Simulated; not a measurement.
**LaAlGe (I4_1md): other levels of theory at one geometry**

An exercise on one series of results from a longer session: the logs are not shown, and one member is left open.

Program: an electronic-structure code. Level of theory: DFT at several levels, plane waves, PAW. These are calculated values, not measurements.

2 further runs of the same task are left out: 2 that didn't finish.

### The structure to begin with

It takes space group I4_1md (No. 109, tetragonal). Conventional cell: a = 4.374 Å, b = 4.374 Å, c = 14.852 Å, α = 90.00°, β = 90.00°, γ = 90.00°. La (site symmetry 2mm) has 6 Al at 3.30 to 3.33 Å and 6 Ge at 3.30 to 3.33 Å as nearest neighbours. Around Al (site symmetry 2mm) lie 3 Ge at 2.48 to 2.51 Å. Around Ge (site symmetry 2mm) lie 3 Al at 2.48 to 2.51 Å.

Coordinates:

```xyz
6
Lattice="-2.1870 2.1870 7.4261 2.1870 -2.1870 7.4261 2.1870 2.1870 -7.4261" Properties=species:S:1:pos:R:3 pbc="T T T"
La    0.0000    0.0000   11.1302
La    0.0000    2.1870   -0.0090
Al    0.0000    0.0000    4.9441
Al    2.1870    0.0000    1.2310
Ge    0.0000    0.0000    2.4657
Ge    0.0000    2.1870    6.1788
```

An earlier run at PBE left this cell at 23.680 Å³/atom and 0.00 GPa (10×10×10 mesh), metallic.

Levels to run: PBE+SOC; r²SCAN; PBEsol; LDA. Hardware: 4 threads of AMD EPYC 7R43 (Zen 3), shared host.

The first run:

input.yaml reads:

```yaml
crystal:
  lattice:
    - [-2.1870405955, 2.1870405955, 7.4260830075]
    - [2.1870405955, -2.1870405955, 7.4260830075]
    - [2.1870405955, 2.1870405955, -7.4260830075]
  atoms:
    - { symbol: La, position: [0.7493965508, 0.7493965508, 0.0] }
    - { symbol: La, position: [0.4993965508, -0.0006034492, 0.5] }
    - { symbol: Al, position: [0.3328860269, 0.3328860269, 0.0] }
    - { symbol: Al, position: [0.0828860269, 0.5828860269, 0.5] }
    - { symbol: Ge, position: [0.1660174223, 0.1660174223, 0.0] }
    - { symbol: Ge, position: [0.9160174223, 0.4160174223, 0.5] }
basis:
  ecutwfc: 420
  ecutrho_ratio: 4
kpoints:
  mp_grid: { grid: [10, 10, 10] }
hamiltonian:
  xc: pbe
scf:
  occupations: { method: gaussian, width: 0.05 }
output:
  forces: true
  stress: true
  eigenvalues: true
  populations: true
  hubbard: { sites: [{ species: La, l: f }] }
  dos: { projected: true, de: 0.02 }
  write_density: true
  write_potential: true
  elf: true
  volumetric_format: npy
magnetization:
  noncollinear: true
  spin_orbit: true
```

Run with:

```bash
> dft run input.yaml --threads 4 --pin off --max-ram 8192MiB --backend cpu --events-out ev --progress --plain --runs-dir out
```

Steps of the session up to this table: PBE+SOC; r²SCAN; PBEsol; LDA.

One table of the session follows, with a row left open; its other results are not shown here.

| level | pressure (GPa) |
| --- | --- |
| PBE | 0.0 |
| LDA | -4.5 |
| PBEsol | -2.6 |
| PBE+SOC | 0.0 |
| r²SCAN | ? |

Q: Estimate the row for r²SCAN from the others.

**Answer.** pressure (GPa): -0.5. In the column «pressure (GPa)» it lies between PBEsol (-2.6) and PBE (0.0).

The pressure runs from -4.5 GPa (LDA) to 0.0 GPa (PBE); a negative pressure means that level wants a smaller cell, a positive one a larger cell. Total energies of different levels have different zeros and can't be compared.
